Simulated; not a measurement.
# AlCu: symmetry broken, then relaxed

Level of theory: DFT r2SCAN, scalar-relativistic, plane waves, PAW. The runs took a 500 eV cutoff, a Γ-centred 12×12×12 mesh and Gaussian smearing (0.15 eV). No spin polarisation. Energies are free energies at this smearing, counted from the undisturbed cell; pressure is positive in compression.

The undisturbed cell (relaxed at this level; it needn't be the usual structure):

```
Al Cu
1.0
     2.95684    0.00000    0.00000
     0.00000    2.95684    0.00000
     0.00000    0.00000    2.95684
Al Cu
1 1
Direct
  0.00000 0.00000 0.00000
  0.50000 0.50000 0.50000
```

The atoms are displaced (Å, in the unstrained cell):

```tsv
atom	ux	uy	uz
Al1	0.047	-0.048	-0.134
Cu2	-0.047	0.048	0.134
```

Cell and atoms are then relaxed.

Question: Does the relaxation return to the undisturbed structure?

Answer: Yes (up to a choice of domain or origin): same space group and volume, and an energy 0.0 meV/atom from it. The disturbance itself cost 113.0 meV/atom. The final space group reads Pm-3m (tolerance 0.05 Å) and the volume changes by -0.05 %.

Final structure:

```
CELL_PARAMETERS angstrom
2.95482 0.00026 0.00025
0.00026 2.95483 -0.00025
0.00025 -0.00025 2.95946
ATOMIC_POSITIONS crystal
Al 0.00000 0.00000 0.00000
Cu 0.50000 0.50000 0.50000
```

The relaxation, step by step (energy from the first step; small jumps at an unchanged geometry come where the plane waves are selected anew for the new cell):

| step | ΔE (meV/atom) | largest force component (eV/Å) | pressure (GPa) |
| --- | --- | --- | --- |
| 1 | 0.0 | 1.357 | 4.72 |
| 2 | -60.6 | 0.916 | 3.34 |
| 3 | -111.6 | 0.019 | -1.66 |
| 4 | -112.9 | 0.001 | -0.04 |
| 5 | -113.0 | 0.000 | -0.01 |
| 6 | -113.0 | 0.000 | -0.01 |

Frames along the relaxation (Å, eV/Å):

```xyz
2
Lattice="2.957 0.000 0.000 0.000 2.957 0.000 0.000 0.000 2.957" Properties=species:S:1:pos:R:3:forces:R:3 pbc="T T T" step=1
Al    0.047   -0.048   -0.134   -0.574    0.585    1.357
Cu    1.432    1.526    1.613    0.574   -0.585   -1.357
2
Lattice="2.956 0.002 0.009 0.002 2.956 -0.009 0.009 -0.009 2.932" Properties=species:S:1:pos:R:3:forces:R:3 pbc="T T T" step=2
Al    0.032   -0.032   -0.089   -0.383    0.391    0.916
Cu    1.452    1.507    1.554    0.383   -0.391   -0.916
2
Lattice="2.979 0.004 0.011 0.004 2.979 -0.011 0.011 -0.011 2.949" Properties=species:S:1:pos:R:3:forces:R:3 pbc="T T T" step=3
Al    0.001   -0.001   -0.002   -0.012    0.013    0.019
Cu    1.496    1.487    1.477    0.012   -0.013   -0.019
2
Lattice="2.960 0.002 0.002 0.002 2.960 -0.002 0.002 -0.002 2.949" Properties=species:S:1:pos:R:3:forces:R:3 pbc="T T T" step=4
Al    0.000    0.000    0.000    0.000    0.000   -0.001
Cu    1.482    1.480    1.474    0.000    0.000    0.001
2
Lattice="2.955 0.000 0.000 0.000 2.955 0.000 0.000 0.000 2.959" Properties=species:S:1:pos:R:3:forces:R:3 pbc="T T T" step=5
Al    0.000    0.000    0.000    0.000    0.000    0.000
Cu    1.478    1.477    1.480    0.000    0.000    0.000
2
Lattice="2.955 0.000 0.000 0.000 2.955 0.000 0.000 0.000 2.959" Properties=species:S:1:pos:R:3:forces:R:3 pbc="T T T" step=6
Al    0.000    0.000    0.000    0.000    0.000    0.000
Cu    1.478    1.477    1.480    0.000    0.000    0.000
```

Wall times with 2 atoms in the input, where recorded: r2SCAN single point (2 runs), 10 to 72 s each; r2SCAN cell relaxation, 7.8 min. They ran on 2 threads of Intel Xeon at 2.5 GHz (Skylake/Cascade Lake). Launch command: `dft run input.yaml --threads 2 --pin off --max-ram 5120MiB --backend cpu --events-out ev --progress --plain --runs-dir out`. Each time covers all that its run computed. The hosts were shared, and the program was a development build.
